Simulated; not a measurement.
## ZrSnTe: the effect of functional

The system is ZrSnTe.

```
Te Sn Zr
1.0
     4.09708    0.00000    0.00000
     0.00000    4.09708    0.00000
     0.00000    0.00000    8.78584
Te Sn Zr
2 2 2
Direct
  0.00000 0.50000 0.38059
  0.50000 0.00000 0.61941
  0.50000 0.50000 0.00000
  0.00000 0.00000 0.00000
  0.00000 0.50000 0.73643
  0.50000 0.00000 0.26357
```

The cell comes from a database or a generator and needn't be the stable form of this composition.

Alike in all runs:

* Program: an electronic-structure code
* Task: band structure
* Potentials or basis: built-in PAW
* k mesh: 5 × 5 × 3
* Occupations: fermi-dirac, width 0.05 eV
* Spin: no spin polarisation

**Question.** One run gave: pressure -5.2 GPa; largest force 0.08 eV/Å. Which functional did it use?
A. revPBE
B. PBEsol
C. LDA
D. RPBE
E. BLYP

**Answer.** C.

| functional | cutoff | pressure (GPa) | largest force (eV/Å) |
| --- | --- | --- | --- |
| LDA | 420 eV (not typed: the program's choice for these potentials) | -5.2 | 0.08 |
| PBEsol | 420 eV (not typed: the program's choice for these potentials) | -3.3 | 0.10 |
| RPBE | 420 eV (not typed: the program's choice for these potentials) | 2.4 | 0.12 |
| revPBE | 420 eV (not typed: the program's choice for these potentials) | 1.8 | 0.11 |
| BLYP | 420 eV (not typed: the program's choice for these potentials) | 5.7 | 0.12 |
| r2SCAN | 500 eV (not typed: the program's choice for these potentials) | -0.1 | 0.03 |

Caveats: the PAW data sets come from PBE, with cores solved anew for the run's functional, which leaves a small shift of forces and pressure.

Runs at the PBE level aren't shown here.

Wall times with 6 atoms in the input: RPBE band structure, 17 s; BLYP band structure, 17 s; PBEsol band structure, 17 s; LDA band structure, 28 s; revPBE band structure, 28 s; r2SCAN band structure, 31 s. They ran on 2 threads of Arm Neoverse V1. Launch command: `dft run input.yaml --threads 2 --pin off --max-ram 5632MiB --backend cpu --events-out ev --progress --plain --runs-dir out`. Each time covers all that its run computed. The hosts were shared, so the times are rough. The program was a development build.
